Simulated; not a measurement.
**CdAg (Pm-3m), tetragonal deformation path**

Theory: DFT PBE, scalar-relativistic, plane waves, PAW. The runs took a 420 eV cutoff, a Γ-centred 16×16×16 mesh and Gaussian smearing (0.15 eV). No spin polarisation. Energies are free energies at this smearing, counted from the undisturbed cell; pressure is positive in compression.

Zero of the scan (as given, not relaxed at this level; it stands at 4.3 GPa, and it needn't be the usual structure):

```
Cd Ag
1.0
     3.33000    0.00000    0.00000
     0.00000    3.33000    0.00000
     0.00000    0.00000    3.33000
Cd Ag
1 1
Cartesian
  1.6650 1.6650 1.6650
  0.0000 0.0000 0.0000
```

At fixed volume and fractional coordinates, lengths along (0.000, 0.000, 1.000) are scaled against those across it; ρ is that ratio over its starting value. The cell is metallic on the mesh throughout.

```tsv
ρ	ΔE (meV/atom)	pressure (GPa)
0.707	193.1	11.0
0.780	66.1	6.5
0.850	17.2	4.9
1.000	0.0	4.3
1.200	-1.0	4.3
1.414	?	?
```

Give the withheld values.

ΔE (meV/atom) at ρ = 1.414: 5.3; pressure (GPa) at ρ = 1.414: 4.3.

Cost: 6 of the runs behind this (PBE single point; inputs of 2 atoms) needed 2.6 to 7.2 s of wall time each (median 6.5 s), on one thread (processor not recorded). The program was a development build.
